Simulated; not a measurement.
# LaNi2As2 (I4/mmm): relaxation of cell and atoms with PBEsol

Aim: the relaxation of cell and atoms of LaNi2As2 with PBEsol.

Program: an electronic-structure code. These are calculated values, not measurements. Logs are shortened: lines on timing, memory, paths and dates and some standing lists are left out, and cuts for length are marked.

**1. The crystal as given**

The structure is tetragonal, space group I4/mmm (No. 139). The conventional cell has a = 4.111 Å, b = 4.111 Å, c = 10.036 Å, α = 90.00°, β = 90.00°, γ = 90.00°. La (site symmetry 4/mmm) is surrounded by 10 As at 3.22 to 3.63 Å and 8 Ni at 3.24 Å. Around As (site symmetry 4mm) lie 4 Ni at 2.34 Å. Ni (site symmetry -4m2) has 4 As at 2.34 Å as nearest neighbours.

The cell is a database's computed one.

**2. Relaxation of cell and atoms, PBEsol, collinear spin, ferromagnetic start**

File input.yaml:

```yaml
crystal:
  lattice:
    - [-2.0553376152, 2.0553376152, 5.0182108307]
    - [2.0553376152, -2.0553376152, 5.0182108307]
    - [2.0553376152, 2.0553376152, -5.0182108307]
  atoms:
    - { symbol: La, position: [0.0, 0.0, 0.0] }
    - { symbol: As, position: [0.36183914, 0.36183914, 0.0] }
    - { symbol: As, position: [0.63816086, 0.63816086, 0.0] }
    - { symbol: Ni, position: [0.75, 0.25, 0.5], spin: 1.0 }
    - { symbol: Ni, position: [0.25, 0.75, 0.5], spin: 1.0 }
hamiltonian:
  xc: pbesol
  pseudopotentials: { kind: paw }
magnetization:
  spin_polarized: true
kpoints:
  mp_grid: { grid: [9, 9, 9] }
scf:
  occupations: { method: fermi_dirac, width: 0.05 }
output:
  forces: true
  stress: true
  eigenvalues: true
relax:
  f_tol: 0.01
  max_steps: 40
  cell: { stress_tol: 0.05 }
```

Potentials or basis: built-in PAW.

The run is started by

```bash
dft run input.yaml --threads 2 --pin off --max-ram 5632MiB --backend cpu --events-out ev --progress --plain --runs-dir out
```

Output:

```text
Warning: RAYON_NUM_THREADS=2 ignored (pool sized by the plan → 2); use --threads N
Engine: dft, aarch64-unknown-linux-gnu
Pseudopotentials: kind: paw
Pseudopotential: La, paw, valence charge 11, recommended cutoff 420 eV (normal), La.paw
Pseudopotential: As, paw, valence charge 15, recommended cutoff 420 eV (normal), As.paw
Pseudopotential: Ni, paw, valence charge 18, recommended cutoff 420 eV (normal), Ni.paw
Functional definition: PBEsol
  exchange = pbesol_x
  correlation = pbesol_c
Crystal: 5 atoms, lattice volume = 84.796 Å³
Basis set: ecut = 420 eV, 1677 PW (Γ), exchange–correlation on 80×80×80 points (8 copies of the dense FFT grid, shifted against one another)
Bands: 48, of which v1, the nominal top of the filled ones, is band 39 counted from 1 (38 counted from 0)
Symmetry: 16 space group operations
Space group: I4/mmm (ITA 139), of the structure as read, at distance tolerance 4.4e-5 Å
Magnetic group: BNS 139.531 (UNI 1191), of the structure as read, at distance tolerance 4.4e-5 Å
k-points: 75 of 729
Non-local potential: La, projectors of the file, l = 0: 3, l = 1: 2, l = 2: 2, l = 3: 3
Non-local potential: As, projectors of the file, l = 0: 2, l = 1: 2, l = 2: 3, l = 3: 1
Non-local potential: Ni, projectors of the file, l = 0: 3, l = 1: 2, l = 2: 3, l = 3: 1
PAW form: soft (Blöchl's): semilocal exchange-correlation on the pseudo side does not see the compensation charge
PAW frozen core: La, regenerated for the run's functional, and the local potential with it (the file was generated under x = pbe(κ = 0.804, μ = 0.2195149727645171), c = pbe(β = 0.06672455060314922))
PAW frozen core: As, regenerated for the run's functional, and the local potential with it (the file was generated under x = pbe(κ = 0.804, μ = 0.2195149727645171), c = pbe(β = 0.06672455060314922))
PAW frozen core: Ni, regenerated for the run's functional, and the local potential with it (the file was generated under x = pbe(κ = 0.804, μ = 0.2195149727645171), c = pbe(β = 0.06672455060314922))
PAW one-centre angular grid: La, 590 points (default); XC on 64 Gauss nodes
PAW one-centre angular grid: As, 590 points (default); XC on 64 Gauss nodes
PAW one-centre angular grid: Ni, 590 points (default); XC on 64 Gauss nodes
Initial density: superposition of atomic densities (chi_scale 0.1, normalization cell, long waves kept (reshape's long-wave potential 0.00 eV rms))
Starting moments: Σ|m| = 2 μB on 2 of 5 sites
Initial wavefunctions: pseudopotential atomic-orbital guess
Functional: x = pbesol(κ = 0.804, μ = 0.12345679012345678), c = pbesol(β = 0.046)
SCF iter   1: F=—  HF=-27402.499291 eV  |F-HF|=—  |Δ(HF+E_count)|=         —  Δρ=7.36e-2 (↑7.13e-2 ↓7.36e-2)  dr2=2.14e1  dr2_m=8.52e-2  M=1.762 μB ∫|m|=2.032 μB  β_m=0.30  ethr=3.10e-3  ⟨swp⟩=6.0  Hψ=23860  notcnv=0
Mixer restart at iter 1: flushing history
preconditioner: auto → Kerker (q_TF=auto, 2.685 Å⁻¹)  [metal: Δε(μ)=0.001 eV  Ē_g=6.918 eV  σ=0.050 eV  W_gap=0.01  n_scr=32 (ndim 8)  ℏωp=25.2 eV  f_vac=0.000  D(μ)=6.29/eV (n_scr^D=76)]
spin=Collinear: Kerker preconditioning applied to the charge; magnetization (m = ρ↑ − ρ↓) channel mixes plain (no charge-response kernel on spin).
SCF iter   2: F=—  HF=-27397.359729 eV  |F-HF|=—  |Δ(HF+E_count)|=    5.14e0  Δρ=4.22e-2 (↑1.64e-2 ↓4.22e-2)  dr2=1.65e0  dr2_m=2.49e-1  M=1.290 μB ∫|m|=1.518 μB  β_m=0.27  ethr=3.10e-3  ⟨swp⟩=4.0  Hψ=16937  notcnv=0
SCF iter   3: F=—  HF=-27398.582055 eV  |F-HF|=—  |Δ(HF+E_count)|=    1.22e0  Δρ=3.02e-2 (↑1.46e-2 ↓3.02e-2)  dr2=7.27e-1  dr2_m=2.72e-1  M=1.171 μB ∫|m|=1.392 μB  β_m=0.34  ethr=2.14e-3  ⟨swp⟩=2.0  Hψ=11273  notcnv=0  defer=254
SCF iter   4: F=—  HF=-27400.025472 eV  |F-HF|=—  |Δ(HF+E_count)|=    1.44e0  Δρ=4.34e-2 (↑8.61e-3 ↓4.34e-2)  dr2=1.19e0  dr2_m=4.07e-1  M=0.732 μB ∫|m|=0.955 μB  β_m=0.42  ethr=9.44e-4  ⟨swp⟩=3.3  Hψ=10032  notcnv=0  defer=256
SCF iter   5: F=—  HF=-27401.334103 eV  |F-HF|=—  |Δ(HF+E_count)|=    1.31e0  Δρ=2.08e-2 (↑1.20e-2 ↓2.08e-2)  dr2=1.72e-1  dr2_m=1.92e-1  M=0.405 μB ∫|m|=0.557 μB  β_m=0.72  ethr=9.44e-4  ⟨swp⟩=2.9  Hψ=12681  notcnv=0  defer=256
SCF iter   6: F=—  HF=-27401.650824 eV  |F-HF|=—  |Δ(HF+E_count)|=         —  Δρ=1.33e-2 (↑1.25e-2 ↓1.33e-2)  dr2=3.73e-1  dr2_m=2.74e-3  M=-0.011 μB ∫|m|=0.026 μB  β_m=0.79  ethr=2.23e-4  ⟨swp⟩=3.8  Hψ=16354  notcnv=0  defer=222
Mixer restart at iter 6: flushing history
SCF iter   7: F=—  HF=-27401.820126 eV  |F-HF|=—  |Δ(HF+E_count)|=   1.69e-1  Δρ=1.87e-2 (↑1.84e-2 ↓1.87e-2)  dr2=6.67e-1  dr2_m=2.22e-4  M=-0.004 μB ∫|m|=0.010 μB  β_m=0.39  ethr=2.23e-4  ⟨swp⟩=3.3  Hψ=16042  notcnv=0  defer=235
SCF iter   8: F=—  HF=-27401.669610 eV  |F-HF|=—  |Δ(HF+E_count)|=   1.51e-1  Δρ=3.02e-3 (↑2.65e-3 ↓3.02e-3)  dr2=1.02e-2  dr2_m=2.82e-4  M=-0.004 μB ∫|m|=0.011 μB  β_m=0.65  ethr=2.23e-4  ⟨swp⟩=2.8  Hψ=15126  notcnv=0  defer=226
[... 76 lines left out ...]
SCF 5 converged in 9 iterations: F = -27401.676686 eV  dr2 = 1.56e-11
relax step   5: F+E_penalty+E_count = -27401.67668619 eV  Δ(F+E_penalty+E_count) = +2.114e-4 eV  max|allowed force component| = 8.900e-4 eV/Å  Δτ_max = 0.0000 Å  P = +0.000 GPa  Ω = 83.593 Å³  stress off target by 3.09e-2 GPa  SCF on the basis re-selected at this cell (its energy is not comparable with the rows above)  (9 SCF iters)
basis re-selected at this cell: Δ(F+E_penalty+E_count) = +2.114e-4 eV, ΔP = +0.001 GPa vs the last step (what re-selecting the basis moved, of the pressure what is left beyond the Pulay correction that the steps carried, after the strain that the cell walked since its last selection, with what the two solves' SCF thresholds leave and, on support functions, any second-order correction that the steps lacked; it is no measure of the basis error at this ecutwfc). This SCF's stress stands 3.09e-2 GPa from its target on what of the cell is left free (relax.cell.stress_tol is 5.00e-2 GPa) and its largest allowed force component is 8.90e-4 eV/Å (relax.f_tol is 1.00e-2 eV/Å): within both
SCF converged after 9 iterations
Magnetization: 0.0000 μB (38.5000 up, 38.5000 down)
Absolute magnetization: 0.0000 μB (∫|ρ↑−ρ↓|, with the PAW one-centre terms)
Spin contamination: 0.0000 ħ² per cell (⟨S²⟩ above its minimum at these occupations)
Per-site moments (μB) at R_I (Å): [(-6.495916510603482e-12, 1.3158548183461574), (-7.936274444799624e-13, 0.9691125824190882), (-7.936362214110082e-13, 0.9691125824190882), (5.975333706914438e-11, 0.9691125824190882), (5.97532966295296e-11, 0.9691125824190882)]
Free energy (F): -27401.676686 eV
Harris-Foulkes:  -27401.676686 eV  (|F-HF|=1.46e-11)
Internal energy: -27401.659847 eV  (E = F + TS)
E sigma→0 (E₀):  -27401.668267 eV
Entropy (-TS):   -0.016839 eV (-3.368 meV/atom)
Fermi energy:    15.607033 eV
--- Per-component energies (eV) ---
  E_band       = -978.047047
  E_kinetic    = 975.606121
  E_local      = -12699.667660  (includes V_loc(G=0)·N_el)
  E_nonlocal   = 46.514925
  E_hartree    = 5950.686116
  E_xc         = -468.228038
  E_vxc        = -529.282864  (∫ρ·V_xc dr)
  E_paw        = -12117.449315  (= ΣΔE_a)
  E_vpaw       = -672.591198  (= ΣTr[D̂ρ^β])
  E_aug_tail   = 0.000919  (compensation charges beyond the density's cutoff)
  E_ewald      = -9091.619859
  E_core_change = 2.496945  (= ΣΔE_core)
  E_smearing   = -0.016839  (= −TS)
  E_closure    = 0.000000  (closes the sum)
  Σ components = -27401.676686   (vs F -27401.676686, Δ=0.00e0)
--- Forces (eV/Å), atoms counted from 1 ---
  atom   1  La    -0.00000000     0.00000000     0.00000000
  atom   2  As    -0.00000000     0.00000000    -0.00089000
  atom   3  As     0.00000000    -0.00000000     0.00089000
  atom   4  Ni     0.00000000    -0.00000000     0.00000000
  atom   5  Ni     0.00000000    -0.00000000     0.00000000
  max |Σ_I F_I| component: 2.47e-17 eV/Å
--- Stress (GPa, compression-positive) ---
        0.015680       0.000000       0.000000
        0.000000       0.015680       0.000000
        0.000000      -0.000000      -0.030923
  P = ⅓ Tr σ = 0.0001 GPa (0.001 kbar)
--- Band table (eV; the first three rows and the last of 150) ---
  k-point 0 ↑: bands = ["-87.2768", "-87.2740", "-47.8886", "-47.8847", "-47.8359", "-47.8359", "-47.8156", "-47.8156", "-20.4214", "-20.3869", "-20.3869", "-20.3718", "-20.3718", "-20.3698", "-20.3089", "-20.3085", "-20.3018", "-20.2977", "-16.7594", "-0.6772", "-0.4424", "-0.4424", "2.1574", "5.1462", "8.9240", "11.7571", "11.7571", "11.9650", "11.9650", "12.6802", "12.6895", "13.6848", "13.8711", "13.9924", "13.9924", "14.1173", "14.6068", "14.7232", "16.0524", "16.0524", "17.1946", "17.9237", "18.0079", "18.0904", "18.0904", "18.5272", "18.5272", "18.6002"]
  k-point 1 ↑: bands = ["-87.2766", "-87.2741", "-47.8884", "-47.8849", "-47.8362", "-47.8333", "-47.8183", "-47.8154", "-20.4214", "-20.3874", "-20.3869", "-20.3720", "-20.3716", "-20.3697", "-20.3088", "-20.3082", "-20.3017", "-20.2979", "-16.7520", "-0.6552", "-0.5848", "-0.4898", "2.4452", "5.0597", "9.1063", "11.3064", "11.4633", "11.7830", "12.1142", "12.7804", "12.8190", "13.6712", "13.8468", "13.9370", "13.9495", "13.9989", "14.6062", "14.8136", "15.4574", "16.4909", "17.5238", "17.9107", "18.0211", "18.0575", "18.0642", "18.1708", "18.5094", "18.6184"]
  k-point 2 ↑: bands = ["-87.2762", "-87.2746", "-47.8878", "-47.8855", "-47.8369", "-47.8268", "-47.8250", "-47.8149", "-20.4214", "-20.3886", "-20.3872", "-20.3724", "-20.3712", "-20.3694", "-20.3085", "-20.3075", "-20.3017", "-20.2983", "-16.7336", "-0.8020", "-0.6076", "-0.6055", "2.9866", "4.9063", "9.2534", "10.5355", "10.8734", "11.8754", "12.3341", "12.9196", "13.0402", "13.6163", "13.6959", "13.7996", "13.8458", "13.8595", "14.6492", "14.8820", "15.0520", "17.3034", "17.6602", "17.9013", "17.9115", "17.9631", "18.0007", "18.0673", "18.2692", "18.7127"]
  k-point 74 ↓: bands = ["-87.2767", "-87.2741", "-47.8885", "-47.8848", "-47.8353", "-47.8353", "-47.8163", "-47.8162", "-20.4224", "-20.3889", "-20.3888", "-20.3700", "-20.3699", "-20.3688", "-20.3102", "-20.3070", "-20.2999", "-20.2996", "-16.7530", "-0.9027", "-0.5449", "-0.4372", "3.3633", "3.8425", "10.3358", "11.5604", "11.6275", "11.6693", "11.8132", "12.4552", "12.7275", "13.0682", "14.0694", "14.1075", "14.2467", "14.8357", "15.2659", "15.8326", "15.9130", "16.8295", "17.3228", "17.4157", "17.5943", "17.7743", "17.9109", "18.0396", "18.2075", "18.3400"]
--- Relaxed structure (4 steps of the walk, 4 accepted, 1 SCFs on fresh bases) ---
  F+E_penalty+E_count = -27401.67668619 eV   max|allowed force component| = 8.900e-4 eV/Å   (the final SCF, on the basis selected at the relaxed cell)
  cell:  # Å, volume = 83.5935 Å³
    - [-2.046645773432179, 2.046645773432179, 4.989155879970378]
    - [2.046645773432179, -2.046645773432179, 4.989155879970378]
    - [2.046645773432179, 2.046645773432179, -4.989155879970378]
  atoms:
    - { symbol: La, position: [5.40133829099338e-22, 5.401338290993155e-22, -2.260925034069637e-35] }
    - { symbol: As, position: [0.3656089389989395, 0.3656089389989395, -1.3736840772228665e-36] }
    - { symbol: As, position: [0.6343910610010606, 0.6343910610010606, -2.6288084511315223e-36] }
    - { symbol: Ni, position: [0.7499999999999999, 0.24999999999999997, 0.49999999999999994] }
    - { symbol: Ni, position: [0.24999999999999997, 0.7499999999999999, 0.49999999999999994] }
```

Run time: 1.8 min. Hardware: 2 threads of Arm Neoverse V2, shared host; peak memory 0.76 GiB.

What came out:

```
Free energy                            : -27401.6767 eV
Relaxed volume                         : 16.72 Å³/atom
Relaxed cell                           : a = 5.768 Å, b = 5.768 Å, c = 5.768 Å, α = 138.43°, β = 138.43°, γ = 60.24°
Space group after relaxing (to 0.05 Å) : I4/mmm (No. 139)
Energy gained by relaxing              : 3.1 meV/atom
Ionic steps                            : 5
Pressure after relaxing                : 0.0 GPa
Band gap on the k mesh                 : none (metal or under the smearing width)
Net moment                             : 0.00 μB per cell
Absolute moment                        : 0.00 μB per cell
```

Step by step:
| step | energy change (eV) | largest force (eV/Å) | volume (Å³) |
| --- | --- | --- | --- |
| 1 | 0.0000 | 0.3137 | 84.80 |
| 2 | -0.0143 | 0.0626 | 83.06 |
| 3 | -0.0158 | 0.0295 | 83.53 |
| 4 | -0.0159 | 0.0009 | 83.59 |
| 5 | -0.0157 | 0.0009 | 83.59 |

Final structure:
```cif
data_structure
_symmetry_space_group_name_H-M 'P 1'
_symmetry_Int_Tables_number 1
_cell_length_a 5.7679
_cell_length_b 5.7679
_cell_length_c 5.7679
_cell_angle_alpha 138.434
_cell_angle_beta 138.434
_cell_angle_gamma 60.239
_cell_volume 83.59
loop_
_atom_site_label
_atom_site_type_symbol
_atom_site_fract_x
_atom_site_fract_y
_atom_site_fract_z
_atom_site_occupancy
La1 La 0.00000 0.00000 0.00000 1
As1 As 0.36561 0.36561 0.00000 1
As2 As 0.63439 0.63439 0.00000 1
Ni1 Ni 0.75000 0.25000 0.50000 1
Ni2 Ni 0.25000 0.75000 0.50000 1
```

Caveat: the plane-wave basis is chosen anew once the cell has moved, so the energies of steps on either side of that aren't comparable; the PAW data sets come from PBE, with cores solved anew for the run's functional, which leaves a small shift of forces and pressure; the starting moments weren't kept.

**3. For comparison**

An earlier run on the cell as given: functional PBEsol; potentials or basis built-in PAW; cutoff 420 eV (not typed: the program's choice for these potentials); k mesh 9 × 9 × 9; occupations fermi-dirac, width 0.05 eV; collinear spin, ferromagnetic start; starting moments [0.0, 0.0, 0.0, 1.0, 1.0] μB.

- Pressure: -0.9 GPa
- Largest force: 0.314 eV/Å
- Band gap on the k mesh: none (metal or under the smearing width)
- Net moment: 0.00 μB per cell
- Absolute moment: 0.00 μB per cell
